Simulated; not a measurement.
Runs of the program on SnS2 (Berndtite-2T). It takes space group P-3m1 (No. 164, trigonal). Conventional cell: a = 3.639 Å, b = 3.639 Å, c = 5.868 Å, α = 90.00°, β = 90.00°, γ = 120.00°. Sn (site symmetry -3m) is surrounded by 6 S at 2.56 Å. Around S (site symmetry 3m) lie 3 Sn at 2.56 Å.

```csv
task,level,spin,cell,k mesh,cutoff (eV),smearing,points for each segment of the path,atoms under strain,gap on the mesh (eV),pressure (GPa),relaxed volume (Å³/atom),largest force (eV/Å)
relaxation of cell and atoms,BLYP,off,relaxed,8 × 8 × 5,420,fermi-dirac 0.05 eV,-,-,1.44,0.0,36.51,-
relaxation of cell and atoms,PBEsol+D3(BJ),off,relaxed,8 × 8 × 5,420,fermi-dirac 0.05 eV,-,-,1.11,0.0,(c),-
relaxation of cell and atoms,revPBE+D3(BJ),off,relaxed,8 × 8 × 5,420,fermi-dirac 0.05 eV,-,-,1.26,0.0,21.68,-
band structure,r2SCAN,off,as given,8 × 8 × 5,500,fermi-dirac 0.05 eV,14,-,1.78,2.1,-,0.02
band structure,PBEsol,"SOC, no magnetisation",as given,6 × 6 × 4,420,fermi-dirac 0.05 eV,14,-,1.37,1.2,-,0.09
elastic constants,LDA,off,as given,6 × 6 × 4,420,fixed,-,relaxed,1.28,(a),-,-
relaxation of cell and atoms,RPBE,off,relaxed,8 × 8 × 5,420,fermi-dirac 0.05 eV,-,-,1.62,0.0,31.06,-
relaxation of cell and atoms,PBEsol+D4,off,relaxed,8 × 8 × 5,420,fermi-dirac 0.05 eV,-,-,1.21,0.0,21.67,-
band structure,RPBE,off,as given,8 × 8 × 5,420,fermi-dirac 0.05 eV,14,-,(b),6.3,-,0.28
relaxation of cell and atoms,revPBE+D4,off,relaxed,8 × 8 × 5,420,fermi-dirac 0.05 eV,-,-,1.26,0.0,21.71,-
```

Alike in all rows: potentials or basis built-in PAW.

Q: Estimate the missing entries.

A: (a) -0.6; (b) 1.55; (c) 21.16.

Caveats: the PAW data sets come from PBE, with cores solved anew for the run's functional, which leaves a small shift of forces and pressure; spin-orbit coupling is left out, which moves the levels of the heavy elements (some runs); odd divisions of the mesh miss points on the zone boundary, where band edges often lie, so the gap on the mesh can be too wide (some runs); the plane-wave basis is chosen anew once the cell has moved, so the energies of steps on either side of that aren't comparable (some runs); the volume moved by over 15 % (some runs); this functional lacks dispersion, which binds the layers, so the pressure and a relaxed spacing across them are unreliable, and here the layers came unbound (some runs); this functional lacks dispersion, which binds the layers, so the pressure and a relaxed spacing across them are unreliable (some runs).

A k mesh can miss the band edges, and rows without SOC leave out spin-orbit coupling on Sn.

Runs at the PBE level aren't shown here.

Timing: 10 timed runs behind this (inputs of 3 atoms) took 9.5 to 88 s of wall time each (median 25 s), on 2 threads of Intel Xeon at 2.5 GHz (Skylake/Cascade Lake). Of these: RPBE band structure, 9.5 s; PBEsol+D4 cell relaxation, 18 s; revPBE+D3(BJ) cell relaxation, 23 s; revPBE+D4 cell relaxation, 27 s; PBEsol band structure with spin-orbit coupling, 59 s; BLYP cell relaxation, 88 s. Launch command: `dft run input.yaml --threads 2 --pin off --max-ram 5632MiB --backend cpu --events-out ev --progress --plain --runs-dir out`. The times give a sense of scale, and aren't a controlled comparison. The hosts were shared with other jobs. The program was a development build.
